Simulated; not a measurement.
# Fe on an Al site in AlN

These are results of an electronic-structure code, DFT LDA, scalar-relativistic, plane waves, PAW, not measurements. Settings: 420 eV cutoff, 2×2×2 k-mesh, shifted by half a step, Gaussian smearing of 0.01 eV, collinear spin.

Host crystal, relaxed:

```
Al N
1.0
     3.08878    0.00000    0.00000
    -1.54439    2.67496    0.00000
     0.00000    0.00000    4.94331
Al N
2 2
Direct
  0.66667 0.33333 0.49901
  0.33333 0.66667 0.99901
  0.66667 0.33333 0.88099
  0.33333 0.66667 0.38099
```

Supercell of 36 atoms, rows in host cell vectors: 1 2 -1; 1 -1 -1; -2 -1 -1. Atoms relax at the host's cell from a start displaced at random by 0.06 Å near the defect, so other minima may exist. The cell is small, so energies carry finite-size errors of tenths of an eV. The host's Kohn–Sham gap is 4.42 eV. Charged cells are corrected for image charges with the computed static dielectric tensor (mean 8.5) and aligned with the host's potential at far atoms (alignment terms reach 0.26 eV). No band-filling term is added, and the Fermi level counts from the host's valence band top.

Defect: Fe on an Al site set at (0.667, 0.333, 0.499) of the host cell. Before relaxation its nearest neighbours are 3 N at 1.88 Å, 1 N at 1.89 Å.

| charge | over the neutral state (eV) | moment (μB) | largest move (Å) | atoms near the site |
| --- | --- | --- | --- | --- |
| 0 | 0.00 | 5.00 | 0.05 | 3 N at 1.93 Å, 1 N at 1.94 Å |
| -1 | 2.82 | 4.00 | 0.14 | 3 N at 1.98 Å, 1 N at 1.99 Å |

Among the charges computed the stable one is 0 at the valence band top, changing to -1 at 2.82 eV. In charge -1 the cell has partly filled bands: a level of the defect may be part filled, the carrier may sit in the host's bands, or levels may cross between the k points, so transitions that involve it are doubtful.

Cost: 3 runs of about 11 core-minutes in all, on Intel Xeon Processor @ 2.70GHz (shared hosts).